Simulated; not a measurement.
RbCl: changes ranked by their effect on the gap on the k mesh

```
CELL_PARAMETERS angstrom
3.74200 0.00000 0.00000
0.00000 3.74200 0.00000
0.00000 0.00000 3.74200
ATOMIC_POSITIONS crystal
Rb 0.00000 0.00000 0.00000
Cl 0.50000 0.50000 0.50000
```

Atoms are numbered in the order listed.

The conventional cell has a = 3.742 Å, b = 3.742 Å, c = 3.742 Å, α = 90.00°, β = 90.00°, γ = 90.00°. Rb (atom 1) is surrounded by 8 Cl at 3.24 Å. Around Cl (atom 2) lie 8 Rb at 3.24 Å.

The geometry is COD entry 1011313, unchecked; take it as a test cell.

The calculation used DFT, PBE, all-electron LAPW, scalar-relativistic.

The runs use a Γ-centred 7×7×7 k mesh, Fermi–Dirac smearing of 0.02 eV, basis error target 0.25 meV/atom, no spin polarisation.

Semilocal functionals give too small gaps.

In this reference run the gap on the k mesh is 5.78 eV. Each change below is made alone, on the same k mesh, with fractional coordinates held unless an atom is moved; x, y and z are the Cartesian axes.

(1) One change shifts the gap on the k mesh by +0.12 eV. Which?
A. volume scaled by 0.98
B. z strained by -4 % at fixed volume
C. volume scaled by 1.02
D. x and y strained by +1.5 %, z held
E. atom 2 (Cl) moved by (0.0693, 0.0693, 0.0693) Å
F. volume scaled by 0.9405

Answers

(1) A. The others give: volume scaled by 1.02, -0.11 eV; atom 2 (Cl) moved by (0.0693, 0.0693, 0.0693) Å, +0.01 eV; z strained by -4 % at fixed volume, -0.31 eV; volume scaled by 0.9405, +0.23 eV; x and y strained by +1.5 %, z held, -0.23 eV.

Time and hardware: 7 timed runs behind this (inputs of 2 atoms) needed 4.5 to 14 s of wall time each (median 7.9 s), on one thread of Arm Neoverse V2 (where recorded). Launch command of the longest: `dft run input.yaml --threads 1 --pin off --max-ram 2048MiB --backend cpu --events-out ev --progress --plain --runs-dir out`. Some hosts were shared, so the times are rough. The program was a development build.
